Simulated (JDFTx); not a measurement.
SbAs:

```xyz
2
Lattice="2.0327 1.1736 3.7166 -2.0327 1.1736 3.7166 0.0000 -2.3472 3.7166" Properties=species:S:1:pos:R:3 pbc="T T T"
Sb    0.0000    0.0000    8.5954
As    0.0000    0.0000    2.5544
```

The cell is a database's computed one.

| Item | Value |
| --- | --- |
| Program | JDFTx 1.7.0 (patched build) |
| Task | relaxation of cell and atoms |
| Functional | r2SCAN |
| Potentials or basis | SG15-PBE-1.2 |
| Cutoff | 1088 eV |
| Density cutoff | 8708 eV |
| k mesh | 4 × 4 × 4 |
| Occupations | fermi-dirac, width 0.05 eV |
| Spin | no spin polarisation |

At the start: pressure -0.5 GPa; volume 26.60 Å³/atom.

Problem. Where does the relaxation end?

Solution. Over 11 steps the energy falls by 6.9 meV/atom and the volume is 26.37 Å³/atom (-0.9 %); space group R3m (No. 160, to 0.05 Å).

Step by step:
```csv
step,energy change (eV),largest force (eV/Å),pressure (GPa),volume (Å³)
1,0.0000,0.3387,-0.53,53.20
2,-0.0025,0.2885,-0.40,53.18
3,-0.0098,0.0163,0.20,53.16
4,-0.0105,0.0038,0.13,53.22
5,-0.0118,0.0020,-0.11,53.32
6,-0.0127,0.0246,-0.03,53.18
7,-0.0132,0.0189,-0.05,53.10
8,-0.0136,0.0337,0.06,52.87
9,-0.0137,0.0056,-0.06,52.81
10,-0.0137,0.0068,0.01,52.75
11,-0.0137,0.0018,0.02,52.74
```

Final structure:
```yaml
crystal:
  lattice:
    - [2.05147, 1.18442, 3.61734]
    - [-2.05147, 1.18442, 3.61734]
    - [0.00000, -2.36883, 3.61734]
  atoms:
    - { symbol: Sb, position: [0.77240, 0.77240, 0.77240] }
    - { symbol: As, position: [0.22761, 0.22761, 0.22761] }
```

Caveat: the k mesh is coarse (spacing up to 0.47 Å⁻¹), so the values aren't converged; meta-GGA forces are noisy on this grid; the potentials were made for another functional, which shifts forces and pressure.

Time and hardware: the r2SCAN cell relaxation behind this (2 atoms in its input) needed 12 min (wall time) on one thread of AMD EPYC 9R14 (Zen 4). Command: `jdftx -c 1 -i SbAs.in -o SbAs.out`. The host was shared, so the time is rough.
